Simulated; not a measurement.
# Pressure against volume: LiPt

```cif
data_structure
_symmetry_space_group_name_H-M 'P-6m2'
_symmetry_Int_Tables_number 187
_cell_length_a 2.7280
_cell_length_b 2.7280
_cell_length_c 4.2260
_cell_angle_alpha 90.000
_cell_angle_beta 90.000
_cell_angle_gamma 120.000
_cell_volume 27.24
loop_
_atom_site_label
_atom_site_type_symbol
_atom_site_symmetry_multiplicity
_atom_site_Wyckoff_symbol
_atom_site_fract_x
_atom_site_fract_y
_atom_site_fract_z
_atom_site_occupancy
Li1 Li 1 b 0.00000 0.00000 0.50000 1
Pt1 Pt 1 e 0.66667 0.33333 0.00000 1
```

The runs use the primitive cell with vectors (2.728, 0.000, 0.000), (-1.364, 2.363, 0.000), (0.000, 0.000, 4.226) Å, to which the k mesh refers.

The cell is COD entry 1523302, as deposited and not checked against the literature; nothing was relaxed.

Spin polarisation is left out, and whether a magnetic state lies lower isn't shown here.

No spin–orbit coupling, which matters for the heavy atoms here.

Level of theory: DFT, PBE, all-electron LAPW, scalar-relativistic.

For LAPW: a Γ-centred 17×17×10 k mesh, Fermi–Dirac smearing of 0.03 eV, basis error target 0.5 meV/atom, no spin polarisation.

The cell above is scaled evenly, with fractional coordinates and shape held.

```json
{"V/V(cell)": "0.9405", "V (Å³/atom)": "12.808", "P, LAPW (GPa)": "13.25"}
{"V/V(cell)": "0.9800", "V (Å³/atom)": "13.346", "P, LAPW (GPa)": "?"}
{"V/V(cell)": "1.0000", "V (Å³/atom)": "13.618", "P, LAPW (GPa)": "3.39"}
{"V/V(cell)": "1.0200", "V (Å³/atom)": "13.891", "P, LAPW (GPa)": "0.79"}
{"V/V(cell)": "1.0600", "V (Å³/atom)": "14.435", "P, LAPW (GPa)": "?"}
```

(1) What belongs in the row "1.0600", column "P, LAPW (GPa)"?

(2) What belongs in the row "0.9800", column "P, LAPW (GPa)"?

(3) What do Birch–Murnaghan fits to the pressures give?

## Answers

(1) -3.58.

(2) 6.33.

(3) LAPW: V0 = 13.98 Å³/atom, B0 = 121 GPa, B0′ = 5.1.

Cost: 5 timed runs behind this (inputs of 2 atoms) took 2.1 to 2.6 min of wall time each (median 2.1 min), on one thread of Arm Neoverse N1. Launch command: `dft run input.yaml --threads 1 --pin off --max-ram 2048MiB --backend cpu --events-out ev --progress --plain --runs-dir out`. The hosts were shared, and the program was a development build.
